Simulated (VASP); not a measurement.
Set up this calculation in VASP 6.6.1, as the native input.

| Property | Result |
| --- | --- |
| Task | relaxation of cell and atoms |
| Functional | PBE |
| Dispersion | rVV10 |
| Potentials or basis | VASP PAW PBE potentials, release 64 (Ta_pv, S) |
| Cutoff | 600 eV |
| k mesh | 9 × 9 × 3 |
| Occupations | fermi-dirac, width 0.05 eV |
| Spin | no spin polarisation |
| Further INCAR settings | ALGO = Normal; EDIFF = 1e-06; IBRION = 2; EDIFFG = -0.01; NSW = 40; ISIF = 3 |

The structure of TaS2 lies in POSCAR:

```
TaS2
1.0
    3.3385202152      0.0000000000      0.0000000000
   -1.6692601076      2.8912433174      0.0000000000
    0.0000000000      0.0000000000     12.5510734900
Ta S
2 4
Direct
    0.0000000000      0.0000000000      0.7500000000
    0.0000000000      0.0000000000      0.2500000000
    0.3333333333      0.6666666667      0.3734672200
    0.6666666667      0.3333333333      0.8734672200
    0.6666666667      0.3333333333      0.6265327800
    0.3333333333      0.6666666667      0.1265327800
```

The cell is a database's computed one.

One way to write it, as run:

INCAR

```
SYSTEM = TaS2
ALGO = Normal ; BPARAM = 10.0
CPARAM = 0.0093 ; EDIFF = 1E-6
EDIFFG = -0.01 ; ENCUT = 600
GGA = PE ; IBRION = 2
ISIF = 3 ; ISMEAR = -1
IVDW_NL = 2 ; LASPH = .True.
LCHARG = .False. ; LREAL = .False.
LUSE_VDW = .True. ; LWAVE = .False.
NELM = 80 ; NSW = 40
PREC = Accurate ; SIGMA = 0.05
```

KPOINTS

```
k-points
0
Gamma
  9 9 3
  0 0 0
```

Potentials or basis: VASP PAW PBE potentials, release 64 (Ta_pv, S).

The run is started by

```console
$ cat potpaw_PBE.64/Ta_pv/POTCAR potpaw_PBE.64/S/POTCAR > POTCAR
$ mpirun -np 1 vasp_std > vasp.out
```

It gave:

- Relaxed volume: 19.60 Å³/atom
- Relaxed cell: a = 3.325 Å, b = 3.325 Å, c = 12.278 Å, α = 90.00°, β = 90.00°, γ = 120.00°
- Space group after relaxing (to 0.05 Å): P6_3/mmc (No. 194)
- Energy gained by relaxing: 2.9 meV/atom
- Ionic steps: 14
- Pressure after relaxing: 0.0 GPa
- Band gap on the k mesh: none (metal or under the smearing width)

Run time: 26 min on 1 thread of Intel(R) Xeon(R) Platinum 8559C (Emerald Rapids) (shared host), peak memory 0.57 GiB.
